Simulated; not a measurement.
# How far is PAW off for TaS$_{2}$?

```xyz
6
Lattice="3.3250 0.0000 0.0000 -1.6625 2.8795 0.0000 0.0000 0.0000 12.1372" Properties=species:S:1:pos:R:3 pbc="T T T"
Ta    0.0000    0.0000    3.0343
Ta    0.0000    0.0000    9.1029
S     0.0000    1.9197    1.4710
S     1.6625    0.9598    7.5396
S     0.0000    1.9197    4.5976
S     1.6625    0.9598   10.6662
```

Atom numbers follow the list: Ta1, Ta2, S3, S4, S5, S6.

The conventional cell has a = 3.325 Å, b = 3.325 Å, c = 12.137 Å, α = 90.00°, β = 90.00°, γ = 120.00°. Ta (atom 1) has 6 S at 2.48 Å as nearest neighbours. S (atom 3) has 3 Ta at 2.48 Å as nearest neighbours.

The cell is COD entry 9007815, as deposited and not checked against the literature; nothing was relaxed. The listed cell was then made from it by scaling, straining or moving an atom.

No spin–orbit coupling, which matters for the heavy atoms here.

Methods: DFT, PBE, PAW with the program's default frozen-core files, scalar-relativistic; DFT, PBE, all-electron PAW with datasets made for the crystal, scalar-relativistic; DFT, PBE, all-electron LAPW, scalar-relativistic.

For PAW: a Γ-centred 7×7×2 k mesh, Fermi–Dirac smearing of 0.01 eV, cutoff 420 eV, no spin polarisation; the mesh is coarse along some axis. The crystal-made all-electron datasets (AE datasets) take a cutoff of 400 eV at this cell. LAPW targets a basis error of 0.5 meV/atom. The runs share mesh, smearing and spin set-up. Plane-wave (PAW) pressures include the program's estimate of the Pulay term.

Stress and pressure are positive in compression.

The change that made this cell: volume scaled by 1.01.

No spin–orbit coupling: at heavy atoms the gradients can be off by tens of per cent for that reason.

In a metal, gradients converge slowly with the k mesh: the values move by tens of per cent from one mesh to another, at times in sign, so only the comparison on one mesh counts.

```tsv
quantity	PAW	AE datasets	LAPW
pressure (GPa)	1.70	1.75	1.75
stress xx (GPa)	1.48	1.54	1.54
stress zz (GPa)	2.13	2.18	2.18
force on S3, z (eV/Å)	0.048	0.044	0.044
field gradient Vzz at Ta1 (10²¹ V/m²)	-16.64	-16.02	–
field gradient Vzz at S3 (10²¹ V/m²)	-3.48	-3.48	–
```

PAW's pressure differs from the LAPW value by -0.05 GPa. Datasets made for the crystal and LAPW share parts of one code, so their agreement isn't an independent check.

Time and hardware: 3 timed runs behind this (inputs of 6 atoms) took 2.2 to 27 s of wall time each, on 2 threads of Intel Xeon 6975P-C (Granite Rapids). Launch command: `dft run input.yaml --threads 2 --pin off --max-ram 8192MiB --backend cpu --events-out ev --progress --plain --runs-dir out`. The hosts were shared with other jobs. The program was a development build.
